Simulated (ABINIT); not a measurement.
TiSi:

```
Ti Si
1.0
     1.81618   -2.11762    0.00000
     1.81618    2.11762    0.00000
     0.00000    0.00000    3.80393
Ti Si
1 1
Cartesian
  1.8162 0.0000 0.0000
  0.0000 0.0000 1.9020
```

The cell comes from a database or a generator and needn't be the stable form of this composition.

```yaml
Program: ABINIT 10.8.3 (patched build)
Task: relaxation of cell and atoms
Functional: PBEsol
Potentials_or_basis: JTH PAW PBE v2.0
Cutoff: 408 eV
k_mesh: 10 × 10 × 7
Occupations: fermi-dirac, width 0.05 eV
Spin: no spin polarisation
```

At the start: pressure -4.0 GPa; volume 14.63 Å³/atom.

**Question.** Where does the relaxation end?

**Answer.** Over 6 steps the energy falls by 6.1 meV/atom and the volume is 14.18 Å³/atom (-3.1 %); space group Cmmm (No. 65, to 0.05 Å).

The path:
```tsv
step	energy change (eV)	largest force (eV/Å)	pressure (GPa)	volume (Å³)
1	0.0000	0.0000	-3.97	29.26
2	-0.0071	0.0000	-2.34	28.91
3	-0.0110	0.0000	0.12	28.40
4	-0.0112	0.0000	0.10	28.40
5	-0.0121	0.0000	0.00	28.35
6	-0.0121	0.0000	-0.01	28.35
```

Final structure:
```yaml
crystal:
  lattice:
    - [1.79278, -2.07819, 0.00000]
    - [1.79278, 2.07819, 0.00000]
    - [0.00000, 0.00000, 3.80510]
  atoms:
    - { symbol: Ti, position: [0.50000, 0.50000, 0.00000] }
    - { symbol: Si, position: [0.00000, 0.00000, 0.50000] }
```

Caveat: the PAW data sets were made with another functional, which shifts forces and pressure a little.

Cost: the PBEsol cell relaxation behind this (2 atoms in its input) took 3.4 min (wall time) on one thread of Arm Neoverse V2. Command: `abinit run.abi > log 2>&1`. The host was shared with other jobs.
